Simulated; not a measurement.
Input and command of a plane-wave DFT calculation:

```yaml
crystal:
  lattice:
    - [3.8854354518, 0.0, 0.0]
    - [0.0, 4.0017892621, 0.0]
    - [0.0, 0.0, 8.052437224]
  atoms:
    - { symbol: Ti, position: [0.0, 0.5, 0.2646132917] }
    - { symbol: Ti, position: [0.0, 0.5, 0.7353867083] }
    - { symbol: Ti, position: [0.5, 0.5, 0.0] }
    - { symbol: Al, position: [0.0, 0.0, 0.0] }
    - { symbol: Al, position: [0.0, -0.018141371, 0.4914595248] }
    - { symbol: Al, position: [0.5, 0.5, 0.5] }
    - { symbol: Al, position: [0.5, 0.0, 0.2417027397] }
    - { symbol: Al, position: [0.5, 0.0, 0.7582972603] }
basis:
  ecutwfc: 420
kpoints:
  mp_grid: { grid: [10, 10, 6] }
hamiltonian:
  xc: pbesol
scf:
  occupations: { method: gaussian, width: 0.15 }
output:
  forces: true
  stress: true
  eigenvalues: true
```

```bash
dft run input.yaml --threads 2 --pin off --max-ram 5120MiB --backend cpu --events-out ev --progress --plain --runs-dir out
```

Processor: Arm Neoverse V2, 2 threads, on a host shared with other jobs.

**Question.** Estimate time, memory and problem size.

**Answer.** About 37 s on 2 threads of Arm Neoverse V2 (shared host), peak memory 0.8 GiB. It solves 34 bands at 192 k points (the mesh reduced by symmetry) with about 2447 plane waves, in 7 SCF iterations.
